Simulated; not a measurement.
Energy ranking of Ca3Pd2 structures

These are results of DFT PBE, scalar-relativistic, plane waves, PAW, not measurements. Settings: cutoff 420 eV, Γ-centred meshes no coarser than 0.19 Å⁻¹ for metals and 0.3 Å⁻¹ for insulators (2π included), Gaussian smearing.

These are static lattice energies at zero pressure. The comparison covers the computed candidates alone. For metals, differences of a few meV/atom aren't resolved. No run is spin-polarised.

```csv
#,started from,space group,atoms,V (Å³/atom),ΔE (meV/atom),gap on mesh (eV)
1,database cell,R-3 (No. 148),15,26.4,0,0.00
2,anti-A-type sesquioxide type,P-3m1 (No. 164),5,26.6,56,0.00
3,anti-corundum type,R-3c (No. 167),10,28.9,103,0.00
4,anti-tetradymite type,R-3m (No. 166),5,30.0,195,0.00
```

The lowest structure: Space group R-3 (No. 148), trigonal, a = 8.974 Å, c = 17.002 Å. Ca on Wyckoff site a (1 atom of the primitive cell) has 6 Pd at 3.10 Å and 8 Ca at 3.46–3.56 Å; Ca on Wyckoff site c (2 atoms of the primitive cell) is coordinated by 3 Pd at 2.94 Å, 3 Pd at 3.12 Å and 4 Ca at 3.46–3.59 Å (next Ca at 4.00 Å); Ca on Wyckoff site f (6 atoms of the primitive cell) is coordinated by 4 Pd at 3.00–3.12 Å and 1 Pd at 3.37 Å (next Ca at 3.56 Å); Pd is coordinated by 1 Pd at 2.89 Å, 7 Ca at 2.94–3.12 Å and 1 Ca at 3.37 Å. Its energy against the elements is -0.63 eV/atom. Energies over the elements count from the lowest elemental structures computed at the same level, with no empirical corrections.

```cif
data_structure
_symmetry_space_group_name_H-M 'R-3:H'
_symmetry_Int_Tables_number 148
_cell_length_a 8.9740
_cell_length_b 8.9740
_cell_length_c 17.0024
_cell_angle_alpha 90.000
_cell_angle_beta 90.000
_cell_angle_gamma 120.000
_cell_volume 1185.81
loop_
_atom_site_label
_atom_site_type_symbol
_atom_site_symmetry_multiplicity
_atom_site_Wyckoff_symbol
_atom_site_fract_x
_atom_site_fract_y
_atom_site_fract_z
_atom_site_occupancy
Ca1 Ca 3 a 0.00000 0.00000 0.00000 1
Ca2 Ca 6 c 0.33333 0.66667 0.86988 1
Ca3 Ca 18 f 0.59389 0.91630 0.07349 1
Pd1 Pd 18 f 0.74455 0.68788 0.10033 1
```

The second: Space group P-3m1 (No. 164), trigonal, a = 5.000 Å, c = 6.146 Å. Ca on Wyckoff site a (1 atom of the primitive cell) has 6 Pd at 3.05 Å and 6 Ca at 3.54 Å; Ca on Wyckoff site d (2 atoms of the primitive cell) is coordinated by 5 Pd at 3.02–3.13 Å and 6 Ca at 3.54 Å; Pd is coordinated by 8 Ca at 3.02–3.13 Å and 3 Pd at 3.48 Å.

Run times: 8 of the runs behind this needed 4 s to 4.9 min of wall time each (median 53 s), on 1 to 4 threads of various AMD EPYC, Arm Neoverse and Intel Xeon processors (where recorded). Launch command of the longest: `dft run input.yaml --threads 1 --pin off --max-ram 2560MiB --backend cpu --events-out ev --progress --plain --runs-dir out`. Some hosts were shared, and the program was a development build.
